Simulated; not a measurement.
input.yaml

```yaml
crystal:
  lattice:
    - [3.9053755937, 0.026082308, 0.0143242044]
    - [-1.9300998555, 3.3430426579, -0.0286223049]
    - [0.0154836, -0.0267858, 4.329405]
  atoms:
    - { symbol: "Y", position: [0.0251625172, 0.0125812586, 0.0] }
    - { symbol: Si, position: [0.3167558456, 0.6583779228, 0.5] }
    - { symbol: Si, position: [0.6580816373, 0.3290408186, 0.5] }
basis:
  ecutwfc: 420
kpoints:
  mp_grid: { grid: [12, 12, 8] }
hamiltonian:
  xc: pbe
scf:
  occupations: { method: gaussian, width: 0.1 }
output:
  forces: true
  stress: true
  eigenvalues: true
```

Launched with
```bash
dft run input.yaml --threads 1 --pin off --max-ram 1331MiB --backend cpu --events-out ev --progress --plain --runs-dir out
```

Theory: DFT PBE, scalar-relativistic, plane waves, PAW.

Part of what the program printed, abridged:

```
Warning: 1 symmetry operations that the atoms keep within the bar at which the run's group was sought (crystal.symmetry.tolerance 1.0e-5, or twice it) were not taken beside the 1 unitary ones that the detection took (of a slab, those that keep its plane). ...
Pseudopotentials: kind: paw
Pseudopotential: Y, paw, valence charge 11, recommended cutoff 420 eV (normal)
Pseudopotential: Si, paw, valence charge 4, recommended cutoff 420 eV (normal)
Functional definition: PBE
Crystal: 3 atoms, lattice volume = 56.739 Å³
Basis set: ecut = 420 eV, 1131 PW (Γ), exchange–correlation on 54×54×60 points (8 copies of the dense FFT grid, shifted against one another)
Bands: 14, of which v1, the nominal top of the filled ones, is band 10 counted from 1 (9 counted from 0)
Symmetry: 1 space group operations
Space group: P1 (ITA 1), of the structure as read, at distance tolerance 3.8e-5 Å
k-points: 580 of 1152 (time reversal used)
Initial density: superposition of atomic densities (neutral atoms: chi_scale 0, normalization atom), corrected by the library's trained network
Initial wavefunctions: pseudopotential atomic-orbital guess
Functional: x = pbe(κ = 0.804, μ = 0.21951497), c = pbe(β = 0.06672455)
SCF iter   1: F=—  HF=-5121.613535 eV  |F-HF|=—  |Δ(HF+E_count)|=         —  Δρ=1.52e-3  dr2=1.12e-3  ethr=1.77e-3  ⟨swp⟩=5.0  Hψ=47287  notcnv=0
SCF iter   2: F=—  HF=-5121.613121 eV  |F-HF|=—  |Δ(HF+E_count)|=   4.14e-4  Δρ=9.81e-4  dr2=6.07e-4  ethr=5.89e-6  ⟨swp⟩=2.0  Hψ=15751  notcnv=0  defer=1
SCF iter   3: F=—  HF=-5121.613257 eV  |F-HF|=—  |Δ(HF+E_count)|=   1.35e-4  Δρ=5.10e-4  dr2=5.32e-4  ethr=3.20e-6  ⟨swp⟩=2.0  Hψ=11199  notcnv=0  defer=1
SCF iter   4: F=—  HF=-5121.613114 eV  |F-HF|=—  |Δ(HF+E_count)|=   1.43e-4  Δρ=1.52e-4  dr2=2.30e-5  ethr=2.80e-6  ⟨swp⟩=2.2  Hψ=9891  notcnv=0  defer=1
SCF iter   5: F=—  HF=-5121.613106 eV  |F-HF|=—  |Δ(HF+E_count)|=   7.59e-6  Δρ=4.82e-5  dr2=1.13e-6  ethr=1.21e-7  ⟨swp⟩=2.4  Hψ=10994  notcnv=0  defer=1
SCF iter   6: F=—  HF=-5121.613107 eV  |F-HF|=—  |Δ(HF+E_count)|=   3.39e-7  Δρ=1.59e-5  dr2=4.94e-7  ethr=5.97e-9  ⟨swp⟩=2.0  Hψ=11261  notcnv=0  defer=1
SCF iter   7: F=-5121.613107 eV  HF=-5121.613107 eV  |F-HF|=4.73e-8  |Δ(HF+E_count)|=   1.19e-7  Δρ=5.75e-6  dr2=6.08e-8  ethr=5.26e-10  ⟨swp⟩=3.6  Hψ=29547  notcnv=0
SCF 1 converged in 7 iterations: F = -5121.613107 eV  dr2 = 6.08e-8
SCF converged after 7 iterations
Free energy (F): -5121.613107 eV
Harris-Foulkes:  -5121.613107 eV  (|F-HF|=4.73e-8)
Internal energy: -5121.606476 eV  (E = F + TS)
E sigma→0 (E₀):  -5121.609791 eV
Entropy (-TS):   -0.006631 eV (-2.210 meV/atom)
Fermi energy:    11.231441 eV
--- Per-component energies (eV) ---
  E_band       = -66.648259
  E_kinetic    = 392.086129
  E_local      = -601.084428  (includes V_loc(G=0)·N_el)
  E_nonlocal   = 101.770111
  E_hartree    = 197.972969
  E_xc         = -287.074377
  E_vxc        = -297.157536  (∫ρ·V_xc dr)
  E_paw        = -3851.067626  (= ΣΔE_a)
  E_vpaw       = -58.209337  (= ΣTr[D̂ρ^β])
  E_aug_tail   = 0.000015  (compensation charges beyond the density's cutoff)
  E_ewald      = -1074.209269
  E_smearing   = -0.006631  (= −TS)
--- Forces (eV/Å), atoms counted from 1 ---
  atom   1  Y     -0.32305965    -0.18651596     0.00002631
  atom   2  Si     0.26282290     0.15178667    -0.00001493
  atom   3  Si     0.06024238     0.03473259    -0.00001161
--- Stress (GPa, compression-positive) ---
       10.013006       0.663341      -0.358233
        0.663341       9.246542       0.619866
       -0.358233       0.619866      -6.578274
  P = ⅓ Tr σ = 4.2271 GPa (42.271 kbar)
--- Band table (eV; the first three rows and the last of 580) ---
  k-point 0: bands = ["-31.6332", "-11.6983", "-11.5724", "-11.5558", "-1.4302", "7.8416", "7.9472", "8.1741", "9.2426", "11.1083", "12.4172", "12.4401", "13.5982", "13.6104"]
  k-point 1: bands = ["-31.6329", "-11.7135", "-11.5715", "-11.5549", "-1.3351", "7.0715", "8.0116", "8.2392", "10.0228", "11.1750", "11.8329", "11.8902", "13.7350", "13.8260"]
  k-point 2: bands = ["-31.6320", "-11.7498", "-11.5693", "-11.5527", "-1.0896", "6.0049", "8.1831", "8.4127", "11.0267", "11.1475", "11.2809", "11.5039", "12.9011", "13.0286"]
  k-point 579: bands = ["-31.6142", "-11.7795", "-11.7276", "-11.6158", "0.9121", "3.0195", "6.6033", "7.8572", "7.9644", "10.6797", "13.4092", "14.8090", "15.1652", "15.2806"]
```

The calculation finished and met its thresholds.

Timing: the PBE single point behind this (3 atoms in its input) needed 75 s of wall time on one thread (processor not recorded). The program was a development build.
